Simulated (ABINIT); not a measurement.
Runs of ABINIT 10.8.3 (patched build) on BaC2. It takes space group I4/mmm (No. 139, tetragonal). Conventional cell: a = 4.407 Å, b = 4.407 Å, c = 7.269 Å, α = 90.00°, β = 90.00°, γ = 90.00°. Ba (site symmetry 4/mmm) is surrounded by 10 C at 3.00 to 3.18 Å. C (site symmetry 4mm) has 1 C at 1.26 Å as nearest neighbours. The cell comes from a database or a generator and needn't be the stable form of this composition.

| task | level | potentials or basis | k mesh | cutoff (eV) | smearing | bands of the masses | fine-grid cutoff | bands in the sums | broadening (eV) | scissor shift (eV) | gap on the mesh (eV) | pressure (GPa) | largest force (eV/Å) |
| --- | --- | --- | --- | --- | --- | --- | --- | --- | --- | --- | --- | --- | --- |
| effective masses | PBEsol | unnamed-code PAW PBE default generated set, frozen core | 6 × 6 × 6 | 327 | fixed | [[9, 9], [10, 10]] | 653.073 eV | - | - | - | - | - | 0.11 |
| single point | RPBE | PseudoDojo NC SR PBE v0.4.1 standard | 7 × 7 × 7 | 844 | fermi-dirac 0.05 eV | - | - | - | - | - | (a) | - | 0.17 |
| single point | PBEsol | PseudoDojo NC SR PBEsol v0.4.1 standard | 7 × 7 × 7 | 1007 | fermi-dirac 0.05 eV | - | - | - | - | - | 1.58 | -2.1 | 0.08 |
| single point | PBEsol | JTH PAW PBE v2.0 | 7 × 7 × 7 | 381 | fermi-dirac 0.05 eV | - | 761.919 eV | - | - | - | 1.58 | - | 0.06 |
| optical spectrum | PBEsol | PseudoDojo NC SR PBEsol v0.4.1 standard | 10 × 10 × 10 | 1007 | fixed | - | - | 15 | 0.15 | 0.5 | - | -2.1 | 0.08 |

Alike in all rows: no spin polarisation; cell as given.

Estimate the missing entries.

(a) 1.85.

Caveats: this set's barium file shifts pressures by 1 GPa against other sets (some runs); this release of the barium file is off (some runs); spin-orbit coupling is left out, which moves the levels of the heavy elements (some runs); an odd mesh through Γ misses points on the zone boundary, where band edges often lie (some runs); the atomic spheres overlap (some runs); the PAW data sets were made with another functional, which shifts forces and pressure a little (some runs); the masses are taken at a mesh point that needn't be the band's extremum (some runs).

A k mesh can miss the band edges, and the runs leave out spin-orbit coupling on Ba.

Time and hardware: 5 timed runs behind this (inputs of 3 atoms) took 21 s to 10 min of wall time each (median 52 s), on 1 to 4 threads or MPI ranks of various AMD EPYC, Arm Neoverse and Intel Xeon processors. Among them: RPBE single point, 21 s on 4 MPI ranks; PBEsol single point (2 runs), 30 to 99 s each on one thread. This isn't a like-for-like benchmark. The hosts were shared with other jobs.
